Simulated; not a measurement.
# TiOs: strain energy, fitted

TiOs, Pm-3m, a = 3.062 Å. The structure is a COD entry; whether it is the stable form wasn't checked. The program: PBEsol, PAW, 420 eV, Γ-centred 18×18×18 mesh on 2 atoms, Gaussian smearing 0.10 eV; no spin polarisation. Series: equal strain along all axes, cell held, atoms fixed by symmetry; x is the strain in per cent. y is the free energy over the unstrained cell, V0 = 14.355 Å³/atom.

```
x (%) y (meV/atom)
 -3.0             ?
 -2.0         45.32
 -1.0         10.85
  0.0          0.00
  1.0         10.61
  2.0         40.67
  3.0         88.31
```

Q: Fit y = c2 x² + c3 x³ to the other rows, turn c2 into a modulus, and predict the missing energy.

A: Least squares on the rows shown. y = 10.729 x² − 0.30285 x³. In eV per unit strain² c2 is 107.3; the stiffness is B for this strain (E = 9/2 B V0 ε², shape held): 2 × 107.3 × 160.2 / (9 × 14.355) = 266 GPa. The unstrained cell keeps some stress along the strain, worth a slope of 0.23 meV/atom per %, which the form leaves out. At x = -3.0 the fit asked for gives 104.74 meV/atom. The run gave 105.71 meV/atom, so the fit is 0.97 meV/atom too low, 0.92 % of the span of the series, against an rms of 0.14 meV/atom on the fitted rows. The row lies outside the fitted range. With a term in x⁴ added, a fit to the same known rows predicts 103.95 meV/atom, further off still.

Spin–orbit coupling is left out, which can shift energies with elements as heavy as these.

Time and hardware: 7 of the runs behind this (PBEsol single point; inputs of 2 atoms) took 4.7 to 7.3 s of wall time each (median 4.9 s), on one thread of AMD EPYC 7R43 (Zen 3) or Arm Neoverse V2. Launch command: `dft run input.yaml --threads 1 --pin off --max-ram 2560MiB --backend cpu --events-out ev --progress --plain --runs-dir out`. The hosts were shared with other jobs. The program was a development build.
